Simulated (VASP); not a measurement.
Si:

```
Si
1.0
     0.00000    2.72185    2.72185
     2.72185    0.00000    2.72185
     2.72185    2.72185    0.00000
Si
2
Direct
  0.50000 0.50000 0.50000
  0.75000 0.75000 0.75000
```

* Program: VASP 6.6.1
* Task: relaxation of cell and atoms
* Functional: vdW-DF2
* Potentials or basis: VASP PAW PBE potentials, release 64 (Si)
* Cutoff: 600 eV
* k mesh: 8 × 8 × 8
* Occupations: fermi-dirac, width 0.05 eV
* Spin: no spin polarisation

At the start: pressure 4.6 GPa; volume 20.16 Å³/atom.

Problem. Where does the relaxation end?

Solution. Over 3 steps the energy falls by 14.8 meV/atom and the volume is 21.25 Å³/atom (+5.4 %); space group Fd-3m (No. 227, to 0.05 Å).

Step by step:
```
step  energy change (eV)  largest force (eV/Å)  pressure (GPa)  volume (Å³)
   1              0.0000                0.0000            4.59        40.33
   2             -0.0204                0.0000           -2.19        43.79
   3             -0.0295                0.0000            0.00        42.49
```

Final structure:
```
Si
1.0
     0.00000    2.76971    2.76971
     2.76971    0.00000    2.76971
     2.76971    2.76971    0.00000
Si
2
Direct
  0.50000 0.50000 0.50000
  0.75000 0.75000 0.75000
```

Caveat: the PAW data sets were made with another functional, which shifts forces and pressure a little.

Timing: the vdW-DF2 cell relaxation behind this (2 atoms in its input) needed 54 s of wall time on one MPI rank of AMD EPYC 9R45 (Zen 5). Launch command: `mpirun -np 1 vasp_std > vasp.out`. The host was shared with other jobs, which can slow a run.
